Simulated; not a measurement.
## MnPd: magnetovolume behaviour

The calculation used an electronic-structure code, DFT PBE, scalar-relativistic, plane waves, PAW.

```yaml
crystal:
  lattice:
    - [2.87700, 0.00000, 0.00000]
    - [0.00000, 2.87700, 0.00000]
    - [0.00000, 0.00000, 3.58500]
  atoms:
    - { symbol: Mn, position: [0.00000, 0.00000, 0.00000] }
    - { symbol: Pd, position: [0.50000, 0.50000, 0.50000] }
```

```
plane-wave cutoff                               : 420 eV
Γ-centred k-mesh                                : 14×14×12
occupation rule                                 : Gaussian smearing, 0.1 eV
list of starting moments (μB, in atom order)    : 4 0
check for lower electronic states after the SCF : off
```

The cell is scaled evenly at fixed fractional positions, V₀ being the volume of the cell shown; start: ferromagnetic. The states are those that the runs reached from these starts; a lower one can exist. Energies are extrapolated to zero smearing.

Site moments are spin moments in atom-centred spheres that scale with the neighbour distance.

| V/V₀ | E above lowest (meV/atom) | P (GPa) | cell moment (μB) | site moments (μB) |
| --- | --- | --- | --- | --- |
| 0.800 | ? | ? | ? | ? |
| 0.860 | 214.3 | 33.8 | 4.10 | Mn +3.58, Pd +0.40 |
| 0.920 | 72.6 | 17.7 | 4.25 | Mn +3.74, Pd +0.39 |
| 0.960 | 22.9 | 9.4 | 4.32 | Mn +3.83, Pd +0.38 |
| 1.000 | 0.4 | 2.8 | 4.36 | Mn +3.89, Pd +0.36 |
| 1.040 | 0.0 | -2.4 | 4.40 | Mn +3.96, Pd +0.34 |
| 1.100 | ? | ? | ? | ? |
| 1.180 | 112.1 | -13.2 | 4.55 | Mn +4.16, Pd +0.29 |

Q: Fill in the withheld rows.

A: The withheld rows:

```csv
V/V₀,E above lowest (meV/atom),P (GPa),cell moment (μB),site moments (μB)
0.800,456.1,54.1,3.74,"Mn +3.25, Pd +0.38"
1.100,30.8,-8.3,4.46,"Mn +4.05, Pd +0.32"
```

Cost: 8 runs of about 4.1 core-minutes in all, on Arm Neoverse V1 (shared hosts).